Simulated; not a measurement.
**B2O3: where the electrons are**

Aim: see in B2O3 how the density differs from that of free atoms, which states sit where, how the density follows a moved atom and where a hole goes. The geometry is as listed and is not relaxed.

Program: an electronic-structure code. Level of theory: DFT LDA, scalar-relativistic, plane waves, PAW. These are calculated values, not measurements.

**1. The structure to begin with**

Symmetry: Cmc2_1, No. 36, orthorhombic system. Conventional cell: a = 7.803 Å, b = 4.613 Å, c = 4.129 Å, α = 90.00°, β = 90.00°, γ = 90.00°. B (site symmetry 1) has 4 O at 1.37 to 1.51 Å as nearest neighbours. O (site symmetry m) is surrounded by 2 B at 1.37 Å. Around O (site symmetry 1) lie 3 B at 1.51 Å.

Structure file:

```xyz
10
Lattice="3.9015 -2.3065 0.0000 3.9015 2.3065 0.0000 0.0000 0.0000 4.1290" Properties=species:S:1:pos:R:3 pbc="T T T"
B     6.5186   -0.7408    2.3391
B     1.2844    0.7408    0.2746
B     6.5186    0.7408    0.2746
B     1.2844   -0.7408    2.3391
O     3.9015    1.1648    2.0645
O     3.9015   -1.1648    0.0000
O     1.6300    0.6006    1.7334
O     6.1730   -0.6006    3.7979
O     1.6300   -0.6006    3.7979
O     6.1730    0.6006    1.7334
```

The structure comes from the Crystallography Open Database.

**2. Self-consistent density**

File input.yaml:

```yaml
crystal:
  lattice:
    - [3.9015, -2.3065, 0.0]
    - [3.9015, 2.3065, 0.0]
    - [0.0, 0.0, 4.129]
  atoms:
    - { symbol: B, position: [0.996, 0.6748, 0.5665] }
    - { symbol: B, position: [0.004, 0.3252, 0.0665] }
    - { symbol: B, position: [0.6748, 0.996, 0.0665] }
    - { symbol: B, position: [0.3252, 0.004, 0.5665] }
    - { symbol: O, position: [0.2475, 0.7525, 0.5] }
    - { symbol: O, position: [0.7525, 0.2475, 0.0] }
    - { symbol: O, position: [0.0787, 0.3391, 0.4198] }
    - { symbol: O, position: [0.9213, 0.6609, 0.9198] }
    - { symbol: O, position: [0.3391, 0.0787, 0.9198] }
    - { symbol: O, position: [0.6609, 0.9213, 0.4198] }
basis:
  ecutwfc: 420
  fft_grid_basis: typed
kpoints:
  mp_grid: { grid: [6, 6, 6] }
hamiltonian:
  xc: lda
  pseudopotentials: { kind: paw }
scf:
  occupations: { method: gaussian, width: 0.05 }
output:
  forces: true
  stress: true
  eigenvalues: true
  bader: true
  write_density: true
  volumetric_format: npy
  elf: true
```

The run is started by

```
dft run input.yaml --threads 2 --pin off --max-ram 4096MiB --backend cpu --events-out ev --progress --plain --runs-dir out
```

The log of the run, cut to the lines that bear on the results:

```text
Warning: RAYON_NUM_THREADS=2 ignored (pool sized by the plan → 2); use --threads N
[...]
Pseudopotentials: kind: paw
Pseudopotential: B, paw, valence charge 3, recommended cutoff 420 eV (normal), B.paw
Pseudopotential: O, paw, valence charge 6, recommended cutoff 420 eV (normal), O.paw
Functional definition: SPW92
[...]
Crystal: 10 atoms, lattice volume = 74.312 Å³
Basis set: ecut = 420 eV, 1459 PW (Γ)
Bands: 34, of which v1, the nominal top of the filled ones, is band 24 counted from 1 (23 counted from 0)
Symmetry: 4 space group operations
Space group: Cmc21 (ITA 36), of the structure as read, at distance tolerance 4.2e-5 Å
k-points: 52 of 216 (time reversal used)
[...]
SCF iter   1: F=—  HF=-3940.530490 eV  |F-HF|=—  |Δ(HF+E_count)|=         —  Δρ=1.10e-2  dr2=6.91e-2  ethr=1.77e-3  ⟨swp⟩=6.0  Hψ=8175  notcnv=0  defer=24
[...]
SCF iter   7: F=-3940.509534 eV  HF=-3940.509534 eV  |F-HF|=1.88e-9  |Δ(HF+E_count)|=   4.15e-8  Δρ=4.65e-6  dr2=1.64e-8  ethr=2.08e-10  ⟨swp⟩=10.1  Hψ=7754  notcnv=0
[...]
SCF converged after 7 iterations
Free energy (F): -3940.509534 eV
[...]
E sigma→0 (E₀):  -3940.509534 eV
Fermi energy:    9.864968 eV
[...]
--- Forces (eV/Å), atoms counted from 1 ---
  atom   1  B     -0.23559523     0.09984333     0.16857767
  atom   2  B      0.23559523    -0.09984333     0.16857767
  atom   3  B     -0.23559523    -0.09984333     0.16857767
  atom   4  B      0.23559523     0.09984333     0.16857767
  atom   5  O      0.00000000     0.14894201     0.03969698
  atom   6  O      0.00000000    -0.14894201     0.03969698
  atom   7  O     -0.04242759    -0.07406569    -0.18842338
  atom   8  O      0.04242759     0.07406569    -0.18842338
[...]
--- Stress (GPa, compression-positive) ---
       -3.990776       0.000000       0.000000
        0.000000      -6.043939       0.000000
        0.000000       0.000000      -6.325348
  P = ⅓ Tr σ = -5.4534 GPa (-54.534 kbar)
--- Band table (eV; the first three rows and the last of 52) ---
[...]
--- Bader charges: 10 sites ---
  site symbol  charge [e]  shift [e]
     0      B      2.3604     0.0004
     1      B      2.3604     0.0004
     2      B      2.3604     0.0004
     3      B      2.3604     0.0004
     4      O     -1.5856     0.0005
     5      O     -1.5856     0.0005
     6      O     -1.5676     0.0002
     7      O     -1.5676     0.0002
     8      O     -1.5676     0.0002
     9      O     -1.5676     0.0002
  estimated error of the sums over rays = 4.0e-4 e
```

Wall time 85 s (2 threads of Arm Neoverse N1, shared host); peak memory 0.35 GiB.

**3. The fields of the base run**

Axes a, b and c in the maps are those of this run's conventional cell (a, b, c = 7.803, 4.613, 4.129 Å).

Density in a lattice plane of the grid's cell (edges 7.80 and 4.13 Å, at 0.130 of the third edge), which holds B and O.

Ten even steps from '0' (0.02 e/Å³) to '9' (7.26 e/Å³):
```
000001000001110000010000
000000000000000000000000
000000000000000000000000
110000000000000000000001
321100000000000000000112
111000000000000000000011
000011000000000000011000
000134300000000000343100
000279720001110002797200
000147410002320001474100
```
Columns run along the first of these edges and rows up along the second, over one cell in 24 and 10 even steps from the bottom left corner. Atoms in the plane (fractional): B at (0.84, 0.43), B at (0.16, 0.43), O at (0.79, 0.08), O at (0.21, 0.08).

ELF in the same plane.

Ten even steps from '0' (0.01) to '9' (0.87):
```
001577641269996214677510
100000000125752100000000
652000000000100000000025
986322111100000111122368
898302221000000012220389
887101210000000001210178
543478630000100003687434
002799973026762037999720
005973794159995149737950
005997883269996238879950
```
Columns run along the first of these edges and rows up along the second, over one cell in 24 and 10 even steps from the bottom left corner. Atoms in the plane (fractional): B at (0.84, 0.43), B at (0.16, 0.43), O at (0.79, 0.08), O at (0.21, 0.08).

Both are smooth fields of the valence electrons: close to the nuclei they are not physical.

Outside the cores ELF peaks at 0.89 on the B–O line, 0.7 Å from B; 0.89 beside O, off the lines to its neighbours, 0.6 Å from O; 0.88 on the O–B line, 0.7 Å from O.

The reference for the deformation density is the superposition of neutral spherical atoms (taken from a run stopped after its first cycle, not shown).

Deformation density: the crystal less neutral atoms. These are valence pseudo-densities (PAW): inside the atomic spheres they are not the true ones.

Deformation density in a lattice plane of the grid's cell (edges 4.53 and 4.13 Å, at 0.325 of the third edge), which holds B and O.

Values in 10⁻³ e/Å³, 10 rows by 12 columns:
```
-159.65  -93.94  -22.19   -9.76  -21.15  -30.73  -19.41   40.43  204.67  150.62   73.41  -59.61
-109.01  -94.89  -58.70  -33.98  -26.25  -27.94  -17.78    8.25   43.39   37.41   -7.45  -69.34
 -59.84  -75.30  -75.27  -62.95  -46.74  -31.39  -18.48   -6.60    2.32   -1.48  -17.78  -39.14
  12.68  -15.03  -37.32  -54.87  -54.21  -33.44  -17.17   -9.79   -8.09   -8.32  -10.44   -4.39
 290.63  -27.15   49.22   13.85  -38.48  -31.83  -16.91   -9.74  -11.74  -12.66   -3.73   58.64
 409.11  -33.93  385.53   50.40  -25.69  -30.13  -19.97  -14.41  -15.80  -20.13  -14.79   57.80
 247.94  258.83  144.76   15.08  -28.61  -34.08  -27.59  -19.24  -16.10  -25.56  -41.04   14.49
 134.88  166.52   -8.30  -49.14  -48.25  -43.73  -31.06   -2.15   19.74   16.75  -19.28  -51.50
-140.75  -67.91 -114.93  -75.70  -53.58  -49.61  -22.85   50.71  158.33  160.10  253.18  114.49
-114.71  -26.43  -31.98  -32.29  -35.89  -41.74  -17.46   74.12  406.93   61.89  316.26  183.45
```
Columns run along the first of these edges and rows up along the second, over one cell in 12 and 10 even steps from the bottom left corner. Atoms in the plane (fractional): B at (0.00, 0.07), O at (0.08, 0.42).

B–O (1.37 Å): Δρ is +0.53 e/Å³ at the midpoint, where it peaks: charge gathers in the bond, as in covalent bonding.
B–O (1.51 Å): Δρ is +0.34 e/Å³ at the midpoint, with a peak of 0.38 e/Å³ 0.6 Å from O: covalent bond charge.
Outside the cores the largest gain is 0.52 e/Å³, at the edge of the B core regions, and the largest loss 0.17 e/Å³, at the edge of the B core regions.
In all about 0.23 e an atom is rearranged against the free atoms.
Bader charges: B +2.36 and O −1.57 e.

**4. Densities by energy window**

The windows are set from the levels of the base run, in eV from its Fermi level.

Changes to input.yaml since step 2:

```diff
@@ -26,9 +26,27 @@
   occupations: { method: gaussian, width: 0.05 }
+  n_extra_bands: 10
 output:
   forces: true
-  stress: true
+  stress: false
   eigenvalues: true
-  bader: true
-  write_density: true
+  bader: false
+  write_density: false
   volumetric_format: npy
-  elf: true
+  band_densities:
+    - { e_range: [-4.82, -4.21] }
+    - { e_range: [4.21, 4.82] }
+    - { e_range: [-14.6, -11.13] }
+    - { e_range: [-11.13, -7.68] }
+    - { e_range: [-14.61, -4.19] }
+    - { e_range: [-26.09, -21.7] }
+  dos:
+    e_range: [-30, 8]
+    de: 0.02
+    method: { smearing: { sigma: 0.03, scheme: gaussian } }
+    projected: { site_lists: { B: [B], O: [O] } }
+checkpoint:
+  read: start.run
+  write: ck
+  compress: false
+  write_wavefunctions: false
+  write_every: 100000
```

The run is started by

```
dft run input.yaml --threads 2 --pin off --max-ram 4096MiB --backend cpu --events-out ev --progress --plain --runs-dir out
```

The log of the run:

```text
Warning: RAYON_NUM_THREADS=2 ignored (pool sized by the plan → 2); use --threads N
scf.n_extra_bands = 10 over 24 filled bands (N_el = 48.0): the run solves 34 bands
Engine: dft, aarch64-unknown-linux-gnu
Pseudopotentials: kind: paw
Pseudopotential: B, paw, valence charge 3, recommended cutoff 420 eV (normal), B.paw
Pseudopotential: O, paw, valence charge 6, recommended cutoff 420 eV (normal), O.paw
Functional definition: SPW92
  exchange = slater_x
  correlation = pw_c
Crystal: 10 atoms, lattice volume = 74.312 Å³
Basis set: ecut = 420 eV, 1459 PW (Γ)
Bands: 34, of which v1, the nominal top of the filled ones, is band 24 counted from 1 (23 counted from 0)
Symmetry: 4 space group operations
Space group: Cmc21 (ITA 36), of the structure as read, at distance tolerance 4.2e-5 Å
k-points: 52 of 216 (time reversal used)
Non-local potential: B, projectors of the file, l = 0: 2, l = 1: 2, l = 2: 1
Non-local potential: O, projectors of the file, l = 0: 2, l = 1: 2, l = 2: 1
PAW form: soft (Blöchl's): semilocal exchange-correlation on the pseudo side does not see the compensation charge
PAW frozen core: B, regenerated for the run's functional, and the local potential with it (the file was generated under x = pbe(κ = 0.804, μ = 0.2195149727645171), c = pbe(β = 0.06672455060314922))
PAW frozen core: O, regenerated for the run's functional, and the local potential with it (the file was generated under x = pbe(κ = 0.804, μ = 0.2195149727645171), c = pbe(β = 0.06672455060314922))
PAW one-centre angular grid: B, 110 points (default); XC on 64 Gauss nodes
PAW one-centre angular grid: O, 110 points (default); XC on 64 Gauss nodes
Initial density: read from a saved state, or passed on in memory by an earlier SCF of this step, an earlier step, the calling program or the single point that the run made first
Stability of the state it starts from, as read at its close in the unpolarized treatment: not read negative (Ritz values of 1 − χ₀K, real part plus size of imaginary part, from 1.1 to 1.1, by its mixing steps under the symmetry group of the SCF that read it)
Initial wavefunctions: pseudopotential atomic-orbital guess
Functional: x = slater, c = lda
iter 1 solved again at ethr=7.45e-8 eV; its pass at ethr=3.10e-3 eV (dr2=3.58e-5 eV) is discarded
SCF iter   1: F=—  HF=-3940.509534 eV  |F-HF|=—  |Δ(HF+E_count)|=         —  Δρ=4.64e-6  dr2=1.70e-8  ethr=7.45e-8  ⟨swp⟩=3.2  Hψ=13320  notcnv=0
preconditioner: auto → Resta (q_TF=auto, 2.537 Å⁻¹)  ε∞=3.4  [insulator: Δε(μ)=8.441 eV  Ē_g=19.283 eV  σ=0.050 eV  W_gap=1.00  n_scr=20 (ndim 8)  ℏωp=29.8 eV  f_vac=0.032  D(μ)=0.00/eV (n_scr^D=0)  ε∞_Penn≈3.4]
SCF iter   2: F=-3940.509534 eV  HF=-3940.509534 eV  |F-HF|=1.17e-9  |Δ(HF+E_count)|=   3.98e-8  Δρ=2.75e-6  dr2=6.95e-9  ethr=3.55e-11  ⟨swp⟩=8.2  Hψ=6975  notcnv=0
SCF 1 converged in 2 iterations: F = -3940.509534 eV  dr2 = 6.95e-9
SCF converged after 2 iterations
Free energy (F): -3940.509534 eV
Harris-Foulkes:  -3940.509534 eV  (|F-HF|=1.17e-9)
Internal energy: -3940.509534 eV  (E = F + TS)
E sigma→0 (E₀):  -3940.509534 eV
Fermi energy:    9.864959 eV
--- Per-component energies (eV) ---
  E_band       = -117.500873
  E_kinetic    = 1259.400663
  E_local      = -2421.260582  (includes V_loc(G=0)·N_el)
  E_nonlocal   = 348.274325
  E_hartree    = 823.922142
  E_xc         = -561.761278
  E_vxc        = -710.372645  (∫ρ·V_xc dr)
  E_paw        = -1180.109845  (= ΣΔE_a)
  E_vpaw       = -241.404230  (= ΣTr[D̂ρ^β])
  E_aug_tail   = 0.015859  (compensation charges beyond the density's cutoff)
  E_ewald      = -2209.755685
  E_core_change = 0.764866  (= ΣΔE_core)
  E_smearing   = -0.000000  (= −TS)
  E_closure    = -0.000000  (closes the sum)
  Σ components = -3940.509534   (vs F -3940.509534, Δ=0.00e0)
--- Forces (eV/Å), atoms counted from 1 ---
  atom   1  B     -0.23559115     0.09983342     0.16857217
  atom   2  B      0.23559115    -0.09983342     0.16857217
  atom   3  B     -0.23559115    -0.09983342     0.16857217
  atom   4  B      0.23559115     0.09983342     0.16857217
  atom   5  O      0.00000000     0.14893702     0.03969417
  atom   6  O      0.00000000    -0.14893702     0.03969417
  atom   7  O     -0.04241554    -0.07405736    -0.18841701
  atom   8  O      0.04241554     0.07405736    -0.18841701
  atom   9  O     -0.04241554     0.07405736    -0.18841701
  atom  10  O      0.04241554    -0.07405736    -0.18841701
  max |Σ_I F_I| component: 8.96e-6 eV/Å
--- Band table (eV; the first three rows and the last of 52) ---
  k-point 0: bands = ["-16.1933", "-13.1747", "-13.0306", "-12.7988", "-12.0007", "-11.9036", "-4.2689", "-3.9167", "-3.7040", "-2.2600", "-1.7794", "-1.0775", "-0.1738", "0.0340", "0.7761", "1.6447", "3.7871", "3.8713", "4.1220", "4.2303", "4.2317", "5.0236", "5.3109", "5.3323", "14.0851", "14.7015", "15.1182", "15.9882", "16.2540", "17.4178", "17.8515", "18.2487", "18.5710", "18.7178"]
  k-point 1: bands = ["-16.0537", "-13.5106", "-12.9980", "-12.7954", "-11.9456", "-11.8946", "-4.1326", "-4.0406", "-3.7668", "-2.2206", "-1.6754", "-0.8281", "-0.0909", "0.4162", "0.5259", "1.4522", "3.4551", "3.9119", "4.0963", "4.1251", "4.5986", "4.6525", "5.3220", "5.4342", "14.5472", "14.9405", "15.2978", "15.8818", "16.1373", "17.2402", "17.4694", "18.1362", "18.2723", "18.7339"]
  k-point 2: bands = ["-15.6464", "-14.2378", "-12.9196", "-12.8005", "-11.8842", "-11.8756", "-4.5304", "-4.5299", "-2.5083", "-1.9713", "-1.3980", "-1.0366", "0.0023", "0.5736", "0.8031", "1.0149", "3.0557", "3.3555", "4.0127", "4.0687", "4.6032", "4.9058", "5.4008", "5.6140", "14.9668", "14.9766", "15.5422", "15.5606", "16.4660", "17.1402", "17.4091", "17.6884", "18.2338", "18.4855"]
  k-point 51: bands = ["-14.5965", "-14.5965", "-13.1443", "-13.1443", "-12.3724", "-12.3724", "-3.8547", "-3.8547", "-1.7914", "-1.7914", "-0.2086", "-0.2086", "-0.1575", "-0.1575", "0.5759", "0.5759", "2.5956", "2.5956", "4.0082", "4.0082", "4.3988", "4.3988", "5.0863", "5.0863", "14.8643", "14.8643", "15.1303", "15.1303", "17.4859", "17.4859", "17.6199", "17.6199", "19.0474", "19.0474"]
--- Band densities, each state counted as filled ---
  window                                       electrons  max residual (eV)  cut levels
  e_range: [-4.82, -4.21]                       3.564815             2.4e-6           0
  e_range: [4.21, 4.82]                         1.166667             3.9e-4           0
  e_range: [-14.6, -11.13]                      9.555556             2.3e-6           0
  e_range: [-11.13, -7.68]                     10.777778             1.7e-6           0
  e_range: [-14.61, -4.19]                     36.000000             2.4e-6           0
  e_range: [-26.09, -21.7]                     12.000000             2.3e-6           0
```

It took 11 s on 2 threads of Arm Neoverse N1, shared host; peak memory 0.35 GiB.

```
window (eV from the valence-band maximum)                                        what it holds  electrons a cell                     main Löwdin character
                        −21.9 to −17.5 eV  a separate group of bands (semicore or deep states)             12.00  O 2s (65 %), B 2p (20 %) and B 2s (10 %)
                          −10.4 to 0.0 eV                         the whole upper valence band             36.00               O 2p (80 %) and B 2p (15 %)
                         −10.4 to −6.9 eV            the lower third of the upper valence band              9.56  O 2p (70 %), B 2p (20 %) and B 2s (10 %)
                          −6.9 to −3.5 eV           the middle third of the upper valence band             10.78               O 2p (75 %) and B 2p (25 %)
                           −0.6 to 0.0 eV                          the top of the valence band              3.56                          O 2p (over 95 %)
                          +8.4 to +9.0 eV                    the bottom of the conduction band              1.17  B 2p (65 %), O 2s (20 %) and B 2s (10 %)
```

Density of the top of the valence band, scaled to one electron a cell, in a lattice plane of the grid's cell (edges 4.53 and 4.13 Å, at 0.325 of the third edge), which holds B and O.

Values in 10⁻³ per Å³, 10 rows by 12 columns:
```
  2.71   1.15   3.10   5.56   3.32   1.23   4.81  35.18 152.89 149.90  31.04   7.34
  1.32   0.58   1.57   2.67   2.21   0.56   2.08  10.99  31.28  33.55  14.26   3.84
  0.84   0.68   0.72   1.12   0.74   0.31   0.60   2.31   5.37   5.74   3.29   1.44
  8.38   4.72   3.40   2.94   1.11   0.54   0.60   0.66   0.97   1.35   1.66   3.85
 81.43  34.12  42.07  13.61   2   0.25   0.60   0.94   0.37   0.61   3.11  19.52
165.71 100.02 118.17  20.74   2.34   0.09   0.37   0.71   0.63   0.49   2.54  24.95
 26.41  12.64  24   9.43   1.90   0.22   0.76   2.46   4.81   4.38   2   6.78
  1.79   2   2.94   1.91   0.68   0.96   3.95  13.90  34.89  33.21  12.52   2.63
  1.36   1.10   1.34   1.44   1.21   1.32   7.99  45.07 179.26 157.12  29.67   8.85
  2.12   1.36   2.95   4.01   2.54   1.40   8.39  61.33 308.69 144.19  11.14   4.35
```
Columns run along the first of these edges and rows up along the second, over one cell in 12 and 10 even steps from the bottom left corner. Atoms in the plane (fractional): B at (0.00, 0.07), O at (0.08, 0.42).

Projected on a minimal set of atomic orbitals (Löwdin), they are O 2p (over 95 %). In space (atomic cells sized by Bader volumes) the density divides as O over 95 % and B little. The states are tightly held on the atoms.

**5. Moving O9 by 0.05 Å**

The shift is (-0.042, -0.004, 0.027) Å; all periodic copies of the atom move with it.

Changes to input.yaml since step 2:

```diff
@@ -14,3 +14,3 @@
     - { symbol: O, position: [0.9213, 0.6609, 0.9198] }
-    - { symbol: O, position: [0.3391, 0.0787, 0.9198] }
+    - { symbol: O, position: [0.3345836993, 0.0725137583, 0.926395397] }
     - { symbol: O, position: [0.6609, 0.9213, 0.4198] }
@@ -33,2 +33 @@
   volumetric_format: npy
-  elf: true
```

The run is started by

```
dft run input.yaml --threads 2 --pin off --max-ram 4096MiB --backend cpu --events-out ev --progress --plain --runs-dir out
```

The log of the run, cut to the lines that bear on the results:

```text
Warning: RAYON_NUM_THREADS=2 ignored (pool sized by the plan → 2); use --threads N
[...]
Pseudopotentials: kind: paw
Pseudopotential: B, paw, valence charge 3, recommended cutoff 420 eV (normal), B.paw
Pseudopotential: O, paw, valence charge 6, recommended cutoff 420 eV (normal), O.paw
Functional definition: SPW92
[...]
Crystal: 10 atoms, lattice volume = 74.312 Å³
Basis set: ecut = 420 eV, 1459 PW (Γ)
Bands: 34, of which v1, the nominal top of the filled ones, is band 24 counted from 1 (23 counted from 0)
Symmetry: 1 space group operations
Space group: P1 (ITA 1), of the structure as read, at distance tolerance 4.2e-5 Å
k-points: 112 of 216 (time reversal used)
[...]
SCF iter   1: F=—  HF=-3940.506683 eV  |F-HF|=—  |Δ(HF+E_count)|=         —  Δρ=1.11e-2  dr2=7.01e-2  ethr=1.77e-3  ⟨swp⟩=6.0  Hψ=17613  notcnv=0  defer=56
[...]
  atom   4  B      0.06401447     0.12654604     0.28675060
  atom   5  O     -0.02701221     0.14164158     0.00643679
  atom   6  O     -0.32300569     0.03596542     0.01289744
  atom   7  O      0.00628297    -0.05104838    -0.00106386
  atom   8  O      0.03528294     0.05569055    -0.19645704
[...]
--- Stress (GPa, compression-positive) ---
       -4.808779      -0.033958       0.160942
       -0.033958      -6.237307       0.210391
        0.160942       0.210391      -6.465324
  P = ⅓ Tr σ = -5.8371 GPa (-58.371 kbar)
--- Band table (eV; the first three rows and the last of 112) ---
[...]
--- Bader charges: 10 sites ---
  site symbol  charge [e]  shift [e]
     0      B      2.3602     0.0004
     1      B      2.3631     0.0004
     2      B      2.3579     0.0004
     3      B      2.3570     0.0004
     4      O     -1.5852     0.0005
     5      O     -1.5860     0.0005
     6      O     -1.5676     0.0002
     7      O     -1.5679     0.0002
     8      O     -1.5630     0.0002
     9      O     -1.5685     0.0002
  estimated error of the sums over rays = 4.1e-4 e
```

It took 92 s on 2 threads of Arm Neoverse N1, shared host; peak memory 0.43 GiB.

Change of the density less the rigid motion of the neutral atom's own density.

About 0.05 e is rearranged in the cell. The largest gain outside the cores, 0.06 e/Å³, lies at the edge of the O core regions, and the largest loss, 0.07 e/Å³, at the edge of the O core regions.

The force on it changes by 0.82 eV/Å along the move, against it: a stiffness of about 16 eV/Å² for this sublattice shift.

(Part 1 of 2 ends here.)
